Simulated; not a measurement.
BPO4 (started from an entry of an open crystallographic database) was relaxed with 4 functionals, cell and atoms free, the symmetry of the start kept (meshes: PBE 8×8×8, r2SCAN 8×8×8, PBEsol 8×8×8, LDA 8×8×8). No spin polarisation and no zero-point or thermal motion.

The PBE result:
Space group I-4 (No. 82). a = 4.434 Å, b = 4.434 Å, c = 6.710 Å, α = 90.00°, β = 90.00°, γ = 90.00°

| atom | site | symmetry | x | y | z |
| --- | --- | --- | --- | --- | --- |
| B | 2c | -4.. | 0.0000 | 0.5000 | 0.2500 |
| P | 2a | -4.. | 0.0000 | 0.0000 | 0.0000 |
| O | 8g | 1 | 0.1327 | 0.2589 | 0.1269 |

Space group I-4 (No. 82), tetragonal; a = 4.434 Å, c = 6.710 Å in the conventional setting, 10.99 Å³ an atom. Around B lie 4 O at 1.47 Å; around P lie 4 O at 1.55 Å; around O lie 1 B at 1.47 Å and 1 P at 1.55 Å.

(1) Order the functionals by the relaxed volume, smallest first.
A. LDA
B. PBEsol
C. r2SCAN
D. PBE

(2) How does the cell change with PBEsol?

(3) How does the cell change with r2SCAN?

(4) Held at the r2SCAN cell, what mean stress do LDA and PBE find, and does its sign point to their own minimum?

Answers

(1) A (10.26 Å³/atom), C (10.51 Å³/atom), B (10.66 Å³/atom), D (10.99 Å³/atom).

(2) a = 4.380 Å, c = 6.666 Å; the volume differs by -3.0 % from PBE's. Around B lie 4 O at 1.47 Å; around P lie 4 O at 1.54 Å; around O lie 1 B at 1.47 Å and 1 P at 1.54 Å.

(3) a = 4.352 Å, c = 6.658 Å; the volume differs by -4.4 % from PBE's. B has 4 O at 1.46 Å; P has 4 O at 1.53 Å; O has 1 B at 1.46 Å and 1 P at 1.53 Å.

(4) Yes. LDA -2.95 GPa, and its relaxed volume is -2.3 % from r2SCAN's; PBE +6.26 GPa, and its relaxed volume is +4.6 % from r2SCAN's. Compression counts positive, so a positive stress asks for a larger cell.

Wall-clock times with 6 atoms in the input: LDA single point, 3.8 s; PBE band structure, 6 s; PBEsol relaxation, 28 s; PBE relaxation, 30 s; LDA relaxation, 31 s; r2SCAN relaxation, 42 s. They ran on 4 threads of Intel Xeon Platinum 8259CL (Skylake/Cascade Lake). Launch command: `dft run input.yaml --threads 4 --pin off --max-ram 7372MiB --backend cpu --events-out ev --progress --plain --runs-dir out`. Each time covers all that its run computed. The hosts were shared with other jobs. The program was a development build.
